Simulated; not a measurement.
Na2Te: course of a relaxation

Level of theory: DFT r2SCAN, scalar-relativistic, plane waves, PAW. Run with 500 eV cutoff, 6×6×4 k-mesh, Gaussian smearing of 0.02 eV, no spin polarisation.

What was changed: biaxial strain in the a-b plane, c and atoms relaxed: +1.5 %.

Command:

```bash
dft run input.yaml --threads 1 --pin off --max-ram 2560MiB --backend cpu --events-out ev --progress --plain --runs-dir out
```

Input:

```yaml
crystal:
  lattice:
    - [3.6938489699, 3.6938489699, 0.0]
    - [-3.6938489699, 3.6938489699, 0.0]
    - [0.0, 0.0, 7.2130134565]
  atoms:
    - { symbol: Na, position: [0.0, 0.5, 0.75] }
    - { symbol: Na, position: [0.5, 0.0, 0.75] }
    - { symbol: Na, position: [0.5, 0.0, 0.25] }
    - { symbol: Na, position: [0.0, 0.5, 0.25] }
    - { symbol: Te, position: [0.0, 0.0, 0.0] }
    - { symbol: Te, position: [0.5, 0.5, 0.5] }
basis:
  ecutwfc: 500
kpoints:
  mp_grid: { grid: [6, 6, 4] }
hamiltonian:
  xc: r2scan
scf:
  occupations: { method: gaussian, width: 0.02 }
output:
  forces: true
  stress: true
  eigenvalues: true
  write_density: true
  write_potential: true
  elf: true
  volumetric_format: npy
relax:
  adjacent_minimum: "off"
  f_tol: 0.008
  max_steps: 40
  cell: { stress_tol: 0.015, fix: [a, b, gamma] }
```

F is the free energy. Steps run on the plane waves of an earlier cell, but the last one, and at times one on the way, on a freshly chosen basis, so a repeated geometry can differ a little in energy. The held parts of the cell keep their stress, so P needn't end at zero.

Steps:

```
step F − F(1) (eV) largest force component (eV/Å) V (Å³/atom) P (GPa)
   1         0.0000                           0.000       32.806    -0.41
   2        -0.0001                           0.000       32.779    -0.40
   3        -0.0001                           0.000       32.750    -0.38
   4        -0.0001                           0.000       32.750    -0.38
```

Relaxed structure:

```yaml
crystal:
  lattice:
    - [3.69385, 3.69385, 0.00000]
    - [-3.69385, 3.69385, 0.00000]
    - [0.00000, 0.00000, 7.20065]
  atoms:
    - { symbol: Na, position: [0.00000, 0.50000, 0.75000] }
    - { symbol: Na, position: [0.50000, 0.00000, 0.75000] }
    - { symbol: Na, position: [0.50000, 0.00000, 0.25000] }
    - { symbol: Na, position: [0.00000, 0.50000, 0.25000] }
    - { symbol: Te, position: [0.00000, 0.00000, 0.00000] }
    - { symbol: Te, position: [0.50000, 0.50000, 0.50000] }
```

The structure is tetragonal, space group I4/mmm (No. 139). The conventional cell has a = 5.224 Å, b = 5.224 Å, c = 7.201 Å, α = 90.00°, β = 90.00°, γ = 90.00°. Around Na (site symmetry -4m2) lie 4 Te at 3.17 Å and 6 Na at 3.60 to 3.69 Å. Te (site symmetry 4/mmm) has 8 Na at 3.17 Å as nearest neighbours.

The run converged. It took 120 s on 1 thread of Arm Neoverse V1, on a shared host, peak memory 0.92 GiB.